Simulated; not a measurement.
Crystal: FeCu.

```xyz
2
Lattice="1.4383 -1.9879 0.0000 1.4383 1.9879 0.0000 0.0000 0.0000 4.1381" Properties=species:S:1:pos:R:3 pbc="T T T"
Cu    1.4383    0.0000    2.0691
Fe    0.0000    0.0000    0.0000
```

The cell comes from a database or a generator and needn't be the stable form of this composition.

Base run:

```yaml
Program: an electronic-structure code
Functional: revPBE
Potentials_or_basis: built-in PAW
Cutoff: "420 eV (not typed: the program's choice for these potentials)"
k_mesh: 8 × 8 × 5
Occupations: fermi-dirac, width 0.05 eV
Spin: collinear spin, ferromagnetic start
Starting_moments: "[0.6, 3.0] μB"
```

Its results: band gap on the k mesh none (metal or under the smearing width); pressure 5.3 GPa; net moment 2.60 μB per cell; site moments Cu +0.08; Fe +2.57 μB.

Question: The run is repeated on the same cell with these changes: functional from revPBE to BLYP. What comes out?

Answer: Band gap on the k mesh none (metal or under the smearing width); pressure 9.1 GPa; net moment 2.53 μB per cell; site moments Cu +0.08; Fe +2.49 μB.

Caveats: the PAW data sets come from PBE, with cores solved anew for the run's functional, which leaves a small shift of forces and pressure.

Wall times with 2 atoms in the input: BLYP band structure, 5.9 s; revPBE band structure, 7 s. They ran on 2 threads of Arm Neoverse V2. Launch command: `dft run input.yaml --threads 2 --pin off --max-ram 5632MiB --backend cpu --events-out ev --progress --plain --runs-dir out`. This isn't a like-for-like benchmark. The hosts were shared, and the program was a development build.
